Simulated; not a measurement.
**LaIrSi3 (LaSi3Ir-type): a single-point run**

Wanted: a converged single-point run for LaIrSi3 (LaSi3Ir-type), and a check of what comes out. The structure is shown as the input types it.

Program: an electronic-structure code. Level of theory: DFT r2SCAN, scalar-relativistic, plane waves, PAW. These are calculated values, not measurements.

1 further run of the same task is left out (it didn't finish). Runs told in other sessions of the task aren't counted.

**1. The system as given**

It takes space group I4mm (No. 107, tetragonal). The conventional cell has a = 2.269 Å, b = 2.269 Å, c = 5.221 Å, α = 90.00°, β = 90.00°, γ = 90.00°. Around La (site symmetry 4mm) lie 13 Si at 1.67 to 2.16 Å and 5 Ir at 1.80 Å. Si (site symmetry 2mm) is surrounded by 2 Ir at 1.27 Å and 6 Si at 1.38 to 1.60 Å and 4 La at 1.68 to 1.78 Å. Si (site symmetry 4mm) is surrounded by 5 Ir at 1.26 to 2.10 Å and 8 Si at 1.38 to 2.15 Å and 5 La at 1.67 to 2.16 Å. Ir (site symmetry 4mm) is surrounded by 9 Si at 1.26 to 2.10 Å and 5 La at 1.80 Å.

Coordinates:

```
CELL_PARAMETERS angstrom
-1.13450 1.13450 2.61065
1.13450 -1.13450 2.61065
1.13450 1.13450 -2.61065
ATOMIC_POSITIONS crystal
La 0.99858 0.99858 0.00000
Si 0.76194 0.26194 0.50000
Si 0.26194 0.76194 0.50000
Si 0.41259 0.41259 0.00000
Ir 0.65444 0.65444 0.00000
```

**2. The run**

Contents of input.yaml:

```yaml
crystal:
  lattice:
    - [-1.13449633, 1.13449633, 2.61064857]
    - [1.13449633, -1.13449633, 2.61064857]
    - [1.13449633, 1.13449633, -2.61064857]
  atoms:
    - { symbol: La, position: [-0.0014184673, -0.0014184673, 0.0] }
    - { symbol: Si, position: [0.7619431278, 0.2619431278, 0.5] }
    - { symbol: Si, position: [0.2619431278, 0.7619431278, 0.5] }
    - { symbol: Si, position: [0.4125922919, 0.4125922919, 0.0] }
    - { symbol: Ir, position: [0.6544399198, 0.6544399198, 0.0] }
basis:
  ecutwfc: 500
  ecutrho_ratio: 4
kpoints:
  mp_grid: { grid: [10, 10, 10] }
hamiltonian:
  xc: r2scan
scf:
  occupations: { method: gaussian, width: 0.05 }
  max_iter: 80
output:
  forces: true
  stress: true
```

Launch:

```console
> dft run input.yaml --threads 4 --pin off --max-ram 7168MiB --backend cpu --events-out ev --progress --plain --runs-dir out
```

What happens when this is run?

The run converged and reported no error. It gives a pressure of 10202 GPa and a largest force of 92.4 eV/Å, which is large; a structure far from rest gives such values too, whatever the setting.

The structure is shrunk by the factor 0.529 between bohr and ångström. The shortest distance in the input is 1.26 Å, between atoms 4 (Si) and 5 (Ir).

Remedy: give the lengths in the unit that the input reads.

One of the runs behind this, the r2SCAN single point (5 atoms in its input), took 89 s of wall time on 4 threads of Arm Neoverse V1, with a peak memory of 1.3 GiB. The host was shared with other jobs. The program was a development build.
